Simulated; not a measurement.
**Cu₂WS₄, a database entry at a rescaled volume**

```
W Cu S
1.0
    -2.73567    2.73567    5.05938
     2.73567   -2.73567    5.05938
     2.73567    2.73567   -5.05938
W Cu S
1 2 4
Direct
  0.00000 0.00000 0.00000
  0.00000 0.50000 0.50000
  0.50000 0.00000 0.50000
  0.35700 0.35700 0.47620
  0.64300 0.11920 0.00000
  0.88080 0.88080 0.52380
  0.11920 0.64300 0.00000
```

Method: r2SCAN, no spin polarisation; PAW, plane waves to 500 eV, 7×7×7 Γ-centred mesh, fermi-dirac occupations (width 0.1 eV), atoms fixed.

Q: Metal or insulator? Give the gap.

A: The gap is 1.41 eV, indirect (the least direct gap found is 2.03 eV). A semilocal functional usually gives too small a gap.

Q: How is the charge shared?

A: Bader charges in e: Cu +0.55, W +1.70, S -0.70. In the mean W gives up most and S takes most.

Q: Where is the largest force?

A: The largest is on S4 (and as large on other atoms): 1.10 eV/Å, components (0.38, 0.38, 0.96). It makes 153° with the line to a nearest neighbour, W1 at 2.20 Å, pointing away from it.

Q: Is the cell too large or too small?

A: The pressure is 3.5 GPa (compression positive), so with the atoms held at these fractions the cell would first expand; the forces are large, so a full relaxation may end otherwise. The principal stresses 2.6, 2.6, 5.2 GPa differ, so its shape would change too.

Q: What is the character of the valence top and the conduction bottom?

A: Within 0.7 eV of the edges, the states project mainly on S p (59 %) and Cu d (37 %) below the gap and on W d (50 %) and S p (35 %) above it.

Origin: a database entry at a rescaled volume. Caveats: no spin-orbit coupling, which can shift this gap by tenths of an eV.

Cost: the run behind this (7 atoms in its input) needed 2.7 min of wall time on one thread (processor not recorded). The program was a development build.
